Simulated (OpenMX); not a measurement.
# SiTe2 (P-3m1) in OpenMX: reference runs, part 2 of 2

OpenMX 3.8.5. Earlier steps stand in the parts before.

### 3 Single point, PBE (atoms moved at random, drawn with an rms of 0.05 Å)

The input, SiTe2.dat:

```
System.CurrrentDirectory             ./
System.Name                          SiTe2
DATA.PATH                            ./DFT_DATA13
level.of.stdout                      1
level.of.fileout                     0
Species.Number                       2
<Definition.of.Atomic.Species
  Te  Te7.0-s3p2d2f1         Te_PBE13
  Si  Si7.0-s2p2d1           Si_PBE13
Definition.of.Atomic.Species>

Atoms.Number                         3
Atoms.SpeciesAndCoordinates.Unit     FRAC
<Atoms.SpeciesAndCoordinates
    1  Te    0.6856690000    0.3446050000    0.2295410000   8.000  8.000
    2  Te    0.3173730000    0.6601390000    0.7723520000   8.000  8.000
    3  Si    0.0031700000    0.0046700000   -0.0004470000   2.000  2.000
Atoms.SpeciesAndCoordinates>

Atoms.UnitVectors.Unit               Ang
<Atoms.UnitVectors
     3.8004703723    0.0000000000    0.0000000000
    -1.9002351861    3.2913038887    0.0000000000
     0.0000000000    0.0000000000    7.0790864000
Atoms.UnitVectors>

scf.XcType                           GGA-PBE
scf.SpinPolarization                 off
scf.ElectronicTemperature            580.226
scf.energycutoff                     500.0
scf.maxIter                          100
scf.EigenvalueSolver                 band
scf.Kgrid                            9 9 5
scf.Mixing.Type                      rmm-diisk
scf.Init.Mixing.Weight               0.05
scf.Min.Mixing.Weight                0.001
scf.Max.Mixing.Weight                0.3
scf.Mixing.History                   25
scf.Mixing.StartPulay                8
scf.criterion                        1.0e-8
scf.stress.tensor                    on
MD.Type                              nomd
```

Potentials or basis: OpenMX 2013 PBE set, Te7.0-s3p2d2f1, Si7.0-s2p2d1, grid cutoff 500 Ry.

On the command line:

```console
> openmx SiTe2.dat -nt 1 > SiTe2.std
```

SiTe2.out:

```text
Required cutoff energy (Ryd) for 3D-grids = 500.0000
      Used cutoff energy (Ryd) for 3D-grids = 516.6437, 516.6437, 508.2649
  Num. of grids of a-, b-, and c-axes = 45, 45, 96

  Num.Grid1.    45
  Num.Grid2.    45
  Num.Grid3.    96

  Cell_Volume =    597.556609364698 (Bohr^3)
  GridVol     =      0.003073850871 (Bohr^3)
  Cell vectors (bohr) of the grid cell (gtv)
    gtv_a =  0.159596614030,  0.000000000000,  0.000000000000
    gtv_b = -0.079798307013,  0.138214722106,  0.000000000000
    gtv_c =  0.000000000000,  0.000000000000,  0.139349307765
    |gtv_a| =  0.159596614030
    |gtv_b| =  0.159596614028
    |gtv_c| =  0.139349307765

***********************************************************

***********************************************************
                  SCF history at MD= 1
***********************************************************

   SCF=   1  NormRD=  1.000000000000  Uele= -35.421589732099
   SCF=   2  NormRD=  1.776023070936  Uele= -35.402726585971
   SCF=   3  NormRD=  1.739867104834  Uele= -35.398635726137
   SCF=   4  NormRD=  0.908423449024  Uele= -35.307346876069
   SCF=   5  NormRD=  0.564098708670  Uele= -35.319319010634
   SCF=   6  NormRD=  0.383165005615  Uele= -35.356112434829
   SCF=   7  NormRD=  0.268796007374  Uele= -35.392949211219
   SCF=   8  NormRD=  0.190775931164  Uele= -35.423297227921
   SCF=   9  NormRD=  0.019755663172  Uele= -35.509183556895
   SCF=  10  NormRD=  0.019037554686  Uele= -35.510506201627
   SCF=  11  NormRD=  0.001588603321  Uele= -35.508381919809
   SCF=  12  NormRD=  0.000422004228  Uele= -35.508394216322
   SCF=  13  NormRD=  0.000689915000  Uele= -35.508432540660
   SCF=  14  NormRD=  0.000014159487  Uele= -35.508397784985
   SCF=  15  NormRD=  0.000002602485  Uele= -35.508403414138
   SCF=  16  NormRD=  0.000000584036  Uele= -35.508404179032
   SCF=  17  NormRD=  0.000000125583  Uele= -35.508404069829
   SCF=  18  NormRD=  0.000000006167  Uele= -35.508404037934
   SCF=  19  NormRD=  0.000000002035  Uele= -35.508404037597

***********************************************************
        Total energy (Hartree) at MD = 1
***********************************************************

  Uele.        -35.508404037597

  Ukin.        127.736405080129
  UH0.       -1378.150692988232
  UH1.           0.033259979409
  Una.        -100.840977764426
  Unl.         -31.546421277620
  Uxc0.        -17.180535633012
  Uxc1.        -17.180535633012
  Ucore.      1215.299535110083
  Uhub.          0.000000000000
  Ucs.           0.000000000000
  Uzs.           0.000000000000
  Uzo.           0.000000000000
  Uef.           0.000000000000
  UvdW           0.000000000000
  Utot.       -201.829963126683

  Note:
[... 19 lines left out ...]
  (see also PRB 72, 045121(2005) for the energy contributions)

  Chemical potential (Hartree)      -0.153657491947

***********************************************************
           Eigenvalues (Hartree) of SCF KS-eq.
***********************************************************

   Chemical Potential (Hatree) =  -0.15365749194666
   Number of States            =  35.99999999999999
   Eigenvalues
[... 128 lines left out ...]
  d3z^2-r^2   0    1.000232128  1.000232128   2.000464256   0.000000000
  dx^2-y^2    0    1.000149128  1.000149128   2.000298256   0.000000000
  dxy         0    1.000172798  1.000172798   2.000345596   0.000000000
  dxz         0    1.000277575  1.000277575   2.000555150   0.000000000
  dyz         0    1.000266528  1.000266528   2.000533056   0.000000000
   sum over m      5.001098157  5.001098157  10.002196315   0.000000000
  d3z^2-r^2   1    0.031718310  0.031718310   0.063436620   0.000000000
  dx^2-y^2    1    0.046654985  0.046654985   0.093309970   0.000000000
  dxy         1    0.047166528  0.047166528   0.094333056   0.000000000
  dxz         1    0.045157409  0.045157409   0.090314819   0.000000000
  dyz         1    0.046234041  0.046234041   0.092468082   0.000000000
   sum over m      0.216931273  0.216931273   0.433862546   0.000000000
   sum over m+mul  5.218029430  5.218029430  10.436058861   0.000000000
  f5z^2-3r^2  0    0.001445828  0.001445828   0.002891656   0.000000000
  f5xz^2-xr^2 0    0.007766907  0.007766907   0.015533813   0.000000000
  f5yz^2-yr^2 0    0.007893633  0.007893633   0.015787265   0.000000000
  fzx^2-zy^2  0    0.006838325  0.006838325   0.013676649   0.000000000
  fxyz        0    0.007296429  0.007296429   0.014592857   0.000000000
  fx^3-3*xy^2 0    0.004518653  0.004518653   0.009037305   0.000000000
  f3yx^2-y^3  0    0.001936850  0.001936850   0.003873700   0.000000000
   sum over m      0.037696623  0.037696623   0.075393246   0.000000000
   sum over m+mul  0.037696623  0.037696623   0.075393246   0.000000000

    2   Te          Up spin      Down spin     Sum           Diff
            multiple
  s           0    0.966734908  0.966734908   1.933469816   0.000000000
   sum over m      0.966734908  0.966734908   1.933469816   0.000000000
  s           1   -0.000202112 -0.000202112  -0.000404224   0.000000000
   sum over m     -0.000202112 -0.000202112  -0.000404224   0.000000000
  s           2   -0.004042625 -0.004042625  -0.008085250   0.000000000
   sum over m     -0.004042625 -0.004042625  -0.008085250   0.000000000
   sum over m+mul  0.962490171  0.962490171   1.924980342   0.000000000
  px          0    0.684618815  0.684618815   1.369237630   0.000000000
  py          0    0.677587626  0.677587626   1.355175252   0.000000000
  pz          0    0.732389553  0.732389553   1.464779105   0.000000000
   sum over m      2.094595994  2.094595994   4.189191987   0.000000000
  px          1   -0.000060057 -0.000060057  -0.000120113   0.000000000
  py          1   -0.000180486 -0.000180486  -0.000360971   0.000000000
  pz          1   -0.001327773 -0.001327773  -0.002655545   0.000000000
   sum over m     -0.001568315 -0.001568315  -0.003136630   0.000000000
   sum over m+mul  2.093027679  2.093027679   4.186055358   0.000000000
  d3z^2-r^2   0    1.000239120  1.000239120   2.000478240   0.000000000
  dx^2-y^2    0    1.000157375  1.000157375   2.000314749   0.000000000
  dxy         0    1.000180934  1.000180934   2.000361868   0.000000000
  dxz         0    1.000287697  1.000287697   2.000575394   0.000000000
  dyz         0    1.000277249  1.000277249   2.000554497   0.000000000
   sum over m      5.001142374  5.001142374  10.002284748   0.000000000
  d3z^2-r^2   1    0.031978567  0.031978567   0.063957133   0.000000000
  dx^2-y^2    1    0.046998125  0.046998125   0.093996249   0.000000000
  dxy         1    0.047605098  0.047605098   0.095210196   0.000000000
  dxz         1    0.045423441  0.045423441   0.090846883   0.000000000
  dyz         1    0.046794217  0.046794217   0.093588434   0.000000000
   sum over m      0.218799448  0.218799448   0.437598896   0.000000000
   sum over m+mul  5.219941822  5.219941822  10.439883644   0.000000000
  f5z^2-3r^2  0    0.001492903  0.001492903   0.002985806   0.000000000
  f5xz^2-xr^2 0    0.007935650  0.007935650   0.015871301   0.000000000
  f5yz^2-yr^2 0    0.008123949  0.008123949   0.016247898   0.000000000
  fzx^2-zy^2  0    0.006870926  0.006870926   0.013741851   0.000000000
  fxyz        0    0.007426044  0.007426044   0.014852088   0.000000000
  fx^3-3*xy^2 0    0.004624472  0.004624472   0.009248944   0.000000000
  f3yx^2-y^3  0    0.001903858  0.001903858   0.003807716   0.000000000
   sum over m      0.038377802  0.038377802   0.076755604   0.000000000
   sum over m+mul  0.038377802  0.038377802   0.076755604   0.000000000

    3   Si          Up spin      Down spin     Sum           Diff
            multiple
  s           0    0.517436081  0.517436081   1.034872162   0.000000000
   sum over m      0.517436081  0.517436081   1.034872162   0.000000000
  s           1    0.016669130  0.016669130   0.033338259   0.000000000
   sum over m      0.016669130  0.016669130   0.033338259   0.000000000
   sum over m+mul  0.534105211  0.534105211   1.068210422   0.000000000
  px          0    0.226888342  0.226888342   0.453776684   0.000000000
  py          0    0.225517435  0.225517435   0.451034870   0.000000000
  pz          0    0.233600016  0.233600016   0.467200032   0.000000000
   sum over m      0.686005793  0.686005793   1.372011586   0.000000000
  px          1   -0.010029190 -0.010029190  -0.020058380   0.000000000
  py          1   -0.009037457 -0.009037457  -0.018074913   0.000000000
  pz          1   -0.011251766 -0.011251766  -0.022503531   0.000000000
   sum over m     -0.030318412 -0.030318412  -0.060636824   0.000000000
   sum over m+mul  0.655687381  0.655687381   1.311374761   0.000000000
  d3z^2-r^2   0    0.015897120  0.015897120   0.031794241   0.000000000
  dx^2-y^2    0    0.029264230  0.029264230   0.058528459   0.000000000
  dxy         0    0.029542988  0.029542988   0.059085976   0.000000000
  dxz         0    0.053195525  0.053195525   0.106391051   0.000000000
  dyz         0    0.057206782  0.057206782   0.114413564   0.000000000
   sum over m      0.185106645  0.185106645   0.370213291   0.000000000
   sum over m+mul  0.185106645  0.185106645   0.370213291   0.000000000

***********************************************************
       xyz-coordinates (Ang) and forces (Hartree/Bohr)
***********************************************************

<coordinates.forces
  3
    1    Te     1.95103   1.13420   1.62494  -0.003034649522 -0.001381232828  0.002941574362
    2    Te    -0.04825   2.17272   5.46755   0.003228346891  0.002218136623 -0.005149918574
    3    Si     0.00317   0.01537   7.07592  -0.000267427662 -0.000825985112  0.001960817884
coordinates.forces>

***********************************************************
       Fractional coordinates of the final structure
***********************************************************

     1     Te     0.68566900000000   0.34460500000000   0.22954100000000
     2     Te     0.31737300000000   0.66013900000000   0.77235200000000
     3     Si     0.00317000000000   0.00467000000000   0.99955300000000
```

Results:

```
Free energy            : -5492.0844 eV
Pressure               : 0.9 GPa
Largest force          : 0.333 eV/Å
Band gap on the k mesh : none (metal or under the smearing width)
Mulliken charges       : Te -0.62, -0.63; Si +1.25 e
```

Forces on the atoms (eV/Å):
```
Te  -0.156 -0.071  0.151
Te   0.166  0.114 -0.265
Si  -0.014 -0.042  0.101
```

Caveat: Mulliken charges move with the basis; the basis of atomic orbitals isn't converged, which shifts pressures, moduli and gaps. The run has no spin-orbit coupling, so splittings on Te are missing.
